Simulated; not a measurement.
## HfOs: strain energy, fitted

HfOs, Pm-3m, a = 3.244 Å. The structure is a COD entry; whether it is the stable form wasn't checked. The program: r2SCAN, PAW, 500 eV, Γ-centred 16×16×16 mesh on 2 atoms, Gaussian smearing 0.10 eV; no spin polarisation. Series: biaxial strain in the a-b plane, c and atoms relaxed; x is the strain in per cent. y is the free energy over the unstrained cell, V0 = 17.076 Å³/atom.

```
x (%) y (meV/atom)
 -4.5             ?
 -3.0         49.95
 -1.5         12.36
  0.0          0.00
  1.5         11.62
  3.0         45.55
  4.5         99.77
```

Task: Fit y = c2 x² + c3 x³ to the other rows, turn c2 into a modulus, and predict the missing energy.

Result: Least squares on the rows shown. y = 5.3039 x² − 0.083495 x³. In eV per unit strain² c2 is 53.04; M is the biaxial modulus (E = M V0 ε²): 53.04 × 160.2 / (17.076) = 498 GPa. At x = -4.5 the fit asked for gives 115.01 meV/atom. The run gave 112.99 meV/atom, so the fit is 2.02 meV/atom too high, 1.8 % of the span of the series, against an rms of 0.08 meV/atom on the fitted rows. The row lies outside the fitted range. With a term in x⁴ added, a fit to the same known rows predicts 114.65 meV/atom, no real gain.

Spin–orbit coupling is left out, which can shift energies with elements as heavy as these.

Cost: 7 runs of about 23 core-minutes in all, on Arm Neoverse V1 (shared hosts).